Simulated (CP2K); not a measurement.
Crystal: CaH2O2 (Portlandite).

```xyz
5
Lattice="3.5890 0.0000 0.0000 -1.7945 3.1082 0.0000 0.0000 0.0000 4.9110" Properties=species:S:1:pos:R:3 pbc="T T T"
Ca    0.0000    0.0000    0.0000
O     1.7945    1.0361    1.1497
O     0.0000    2.0721    3.7613
H     1.7945    1.0361    2.1044
H     0.0000    2.0721    2.8066
```

- Program: CP2K 2026.2
- Task: single point
- Functional: PBE
- Potentials or basis: POTENTIAL_UZH Ca GTH-PBE-q10, O GTH-PBE-q6, H GTH-PBE-q1; TZVP-MOLOPT-PBE-GTH basis
- Density cutoff: 8163 eV
- k mesh: 9 × 9 × 6
- Occupations: fermi-dirac, width 0.05 eV
- Spin: no spin polarisation

On this cell: pressure 3.8 GPa; largest force 1.087 eV/Å; band gap on the k mesh 4.23 eV, direct.

The same run follows on a disturbed copy (atoms moved at random, drawn with an rms of 0.05 Å):

```
Ca O H
1.0
     3.58900    0.00000    0.00000
    -1.79450    3.10817    0.00000
     0.00000    0.00000    4.91100
Ca O H
1 2 2
Cartesian
  0.0065 -0.0585 -0.0617
  1.8044 0.9888 1.1667
  0.0170 2.0369 3.7810
  1.7738 1.0152 2.0738
  -0.0201 2.0597 2.7891
```

Problem. What does the disturbed cell give?

Solution. The energy moves by +26.8 meV/atom; pressure 4.8 GPa; largest force 4.134 eV/Å; band gap on the k mesh 4.19 eV, direct.

Forces on the atoms (eV/Å):
```
Ca   0.029  0.125  0.576
O    0.155 -0.145 -4.129
O   -0.068 -0.075 -0.999
H   -0.124  0.105  3.993
H    0.046 -0.037  0.633
```

Stress tensor (GPa, compression positive):
```
 2.58  0.09 -0.34
 0.09  2.20  0.60
-0.34  0.60  9.71
```

Caveats: an odd mesh through Γ misses points on the zone boundary, where band edges often lie; the basis of atomic orbitals isn't converged, which shifts pressures, moduli and gaps; forces of over 1 eV/Å show positions far from the minimum, so gaps and moduli don't describe the material at rest (some runs).

Timing: of two timed runs behind this (PBE single point; inputs of 5 atoms), the shorter took 85 s of wall time and the longer 1.7 min, on 1 to 3 threads or MPI ranks of Arm Neoverse N1. Launch command of the longer: `OMP_NUM_THREADS=1 mpirun -n 3 cp2k.psmp -i cah2o2_scf.inp -o cah2o2_scf.out`. The hosts were shared with other jobs.
